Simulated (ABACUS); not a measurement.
CaAlSiH:

```xyz
4
Lattice="4.1433 0.0000 0.0000 -2.0716 3.5882 0.0000 0.0000 0.0000 4.6982" Properties=species:S:1:pos:R:3 pbc="T T T"
Ca   -0.0067   -0.0205    4.6684
Si    0.0100    2.3979    2.6699
Al    2.0392    1.1966    2.1633
H     2.1221    1.1912    0.4455
```

The cell comes from a database or a generator and needn't be the stable form of this composition.

The cell isn't the ideal one: atoms moved at random, drawn with an rms of 0.05 Å.

A run of ABACUS 3.10.1 on this cell left the log below. Logs are shortened: lines on timing, memory, paths and dates and some standing lists are left out, and cuts for length are marked.

```text
ABACUS v3.10.1

               Atomic-orbital Based Ab-initio Computation at UStc

 ------------------------------------------------------------------------------------

 READING GENERAL INFORMATION
                           global_out_dir = OUT.CaAlSiH/
                           global_in_card = INPUT
                               pseudo_dir = ./
                              orbital_dir =
                                    DSIZE = 4
                                    GSIZE = 1

 READING UNITCELL INFORMATION
                                    ntype = 4
                  lattice constant (Bohr) = 1.88973
              lattice constant (Angstrom) = 1

 READING ATOM TYPE 1
                               atom label = Ca
                      L=0, number of zeta = 1
                      L=1, number of zeta = 1
                      L=2, number of zeta = 1
             number of atom for this type = 1

 READING ATOM TYPE 2
                               atom label = Si
                      L=0, number of zeta = 1
                      L=1, number of zeta = 1
                      L=2, number of zeta = 1
             number of atom for this type = 1

 READING ATOM TYPE 3
                               atom label = Al
                      L=0, number of zeta = 1
                      L=1, number of zeta = 1
                      L=2, number of zeta = 1
             number of atom for this type = 1

 READING ATOM TYPE 4
                               atom label = H
                      L=0, number of zeta = 1
                      L=1, number of zeta = 1
                      L=2, number of zeta = 1
[... 372 lines left out ...]
 Density error is 4.51612442903e-09
                          Error Threshold = 2.39295719287e-10
----------------------------------------------------------
     Energy           Rydberg                 eV
----------------------------------------------------------
 E_KohnSham     -91.8038640031       -1249.0556488593
 E_KS(sigma->0) -91.8038554462       -1249.0555324369
 E_Harris       -91.8041007843       -1249.0588704324
 E_band         -9.8909500250        -134.5732789733
 E_one_elec     -29.4847996882       -401.1612801484
 E_Hartree      19.9239223884        271.0788709924
 E_xc           -20.6809574610       -281.3788615654
 E_Ewald        -61.5620121285       -837.5941452930
 E_entropy(-TS) -0.0000171138        -0.0002328449
 E_descf        0.0000000000         0.0000000000
 E_exx          0.0000000000         0.0000000000
 E_Fermi        0.5120962901         6.9674274704
----------------------------------------------------------

 charge density convergence is achieved
 final etot is -1249.0556489 eV
 EFERMI = 6.9674274704 eV

 STATE ENERGY(eV) AND OCCUPATIONS    NSPIN == 1
 1/49 kpoint (Cartesian) = 0.0000 0.0000 0.0000 (4969 pws)
       1       -34.3490     0.00520833
       2       -15.4080     0.00520833
       3       -15.3139     0.00520833
       4       -15.3093     0.00520833
       5       -3.07059     0.00520833
       6        2.29185     0.00520833
       7        4.99715     0.00520833
       8        5.89228     0.00520833
       9        6.06274     0.00520833
      10        8.41549    1.37722e-15
      11        9.37416    6.48758e-24
      12        9.56656    1.38331e-25
      13        10.2971    6.24451e-32
[... 61 lines left out ...]
 6/49 kpoint (Cartesian) = 0.0000 0.034837 0.0000 (4963 pws)
       1       -34.3483      0.0104167
       2       -15.4063      0.0104167
       3       -15.3240      0.0104167
       4       -15.3133      0.0104167
       5       -2.90236      0.0104167
       6        2.20436      0.0104167
       7        5.08681      0.0104167
       8        5.18984      0.0104167
       9        5.80623      0.0104167
      10        8.55008    1.86637e-16
      11        9.47492    1.72948e-24
      12        9.61591    1.03107e-25
      13        10.2468    3.41528e-31

[... levels at 43 further k points ...]

------------------------------------------------------------------------------------------
 TOTAL-FORCE (eV/Angstrom)
------------------------------------------------------------------------------------------
                       Ca1         0.0115485102         0.0491053921         0.1313089567
                       Si1        -0.3433603811        -0.0566995777         0.0306760860
                       Al1         0.4271568295        -0.0007152587         0.0457300884
                        H1        -0.0953449586         0.0083094444        -0.2077151311
------------------------------------------------------------------------------------------

----------------------------------------------------------------
 TOTAL-STRESS (KBAR)
----------------------------------------------------------------
        -0.8946627042        -4.0735725439        -1.1936547402
        -4.0735725439         1.8286084395         0.2603257294
        -1.1936547402         0.2603257294         7.3587853667
----------------------------------------------------------------
 TOTAL-PRESSURE: 2.764244 KBAR

 --------------------------------------------
 !FINAL_ETOT_IS -1249.0556488593178983 eV
 --------------------------------------------
```

Problem. Write the input and the command behind it.

Solution. Single point with PBE, no spin polarisation. The files as run (others can give the same):

INPUT
```
INPUT_PARAMETERS
suffix              CaAlSiH
calculation         scf
basis_type          pw
pseudo_dir          ./
symmetry            1
dft_functional      pbe
ecutwfc             73
pseudo_rcut         10
nspin               1
nbands              13
ks_solver           dav
smearing_method     fd
smearing_sigma      0.00367493
scf_thr             1e-08
scf_nmax            100
mixing_type         broyden
mixing_beta         0.7
cal_force           1
cal_stress          1
kpar                4
```

STRU
```
ATOMIC_SPECIES
Ca 40.0780 Ca.upf
Si 28.0850 Si.upf
Al 26.9815 Al.upf
H 1.0080 H.upf

LATTICE_CONSTANT
1.8897261246

LATTICE_VECTORS
4.1432802295 0.0000000000 0.0000000000
-2.0716401147 3.5881859337 0.0000000000
0.0000000000 0.0000000000 4.6982260000

ATOMIC_POSITIONS
Direct

Ca
0.0
1
-0.0044780000 -0.0057250000 0.9936570000 1 1 1

Si
0.0
1
0.3365430000 0.6682660000 0.5682710000 1 1 1

Al
0.0
1
0.6589170000 0.3334950000 0.4604470000 1 1 1

H
0.0
1
0.6781600000 0.3319770000 0.0948210000 1 1 1
```

KPT
```
K_POINTS
0
Gamma
8 8 6 0 0 0
```

Potentials or basis: PseudoDojo NC SR 0.4.1 PBE standard, plane waves.
Run with:
```bash
$ OMP_NUM_THREADS=1 mpirun -np 4 abacus > log
```

Timing: the PBE single point behind this (4 atoms in its input) needed 27 s of wall time on 4 MPI ranks of AMD EPYC 9R45 (Zen 5). The host was shared with other jobs.
